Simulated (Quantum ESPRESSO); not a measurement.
## Li3Sb under changes of volume

One of the cells (17.522 Å³/atom); the others are scaled copies at fixed shape and fractional positions:

```
Sb Li
1.0
     0.00000    3.27246    3.27246
     3.27246    0.00000    3.27246
     3.27246    3.27246    0.00000
Sb Li
1 3
Direct
  0.00000 0.00000 0.00000
  0.25000 0.25000 0.25000
  0.75000 0.75000 0.75000
  0.50000 0.50000 0.50000
```

The cell comes from a database or a generator and needn't be the stable form of this composition.

| Item | Value |
| --- | --- |
| Program | Quantum ESPRESSO 7.5 |
| Functional | LDA |
| Potentials or basis | GBRV 1.5 LDA |
| Cutoff | 612 eV |
| Density cutoff | 4898 eV |
| k mesh | 7 × 7 × 7 |
| Occupations | fermi-dirac, width 0.05 eV |
| Spin | no spin polarisation |

```csv
volume (Å³/atom),energy over the lowest point (meV/atom),pressure (GPa),gap on the mesh (eV)
16.471,0.00,-0.6,0.86
16.822,1.88,-1.3,0.85
17.172,?,?,?
17.522,9.94,-2.5,0.83
17.873,15.82,-3.1,0.82
18.223,22.79,-3.5,0.81
18.574,30.73,-3.9,0.80
```

Q: What does the run at 17.172 Å³/atom give?

A: Energy over the lowest point 5.24 meV/atom; pressure -2.0 GPa; gap on the mesh 0.84 eV.

Worked out: A Birch-Murnaghan fit of order 3 (a polynomial in V^(-2/3)) to the other rows has its minimum at 16.25 Å³/atom, just outside them, with B0 = V·E''(V) = 37 GPa and B' = 4.0. It gives 5.24 meV/atom at 17.172 Å³/atom, against the run's 5.24, and -dE/dV = -1.9 GPa, against -2.0. A straight line through the other rows of the gap, of slope -0.499 eV per unit of ln V, gives 0.84 eV, against the run's 0.84.

Energies are extrapolated to zero smearing.

Caveats: spin-orbit coupling is left out, which moves the levels of the heavy elements; an odd mesh through Γ misses points on the zone boundary, where band edges often lie.

Run times: 7 timed runs behind this (LDA single point; inputs of 4 atoms) took 7.6 to 8.5 s of wall time each (median 8.1 s), on 2 MPI ranks of Intel Xeon 6975P-C (Granite Rapids). Launch command: `OMP_NUM_THREADS=1 mpirun -n 2 pw.x -nk 2 -in pw.in > pw.out`. The hosts were shared with other jobs, which can slow a run.
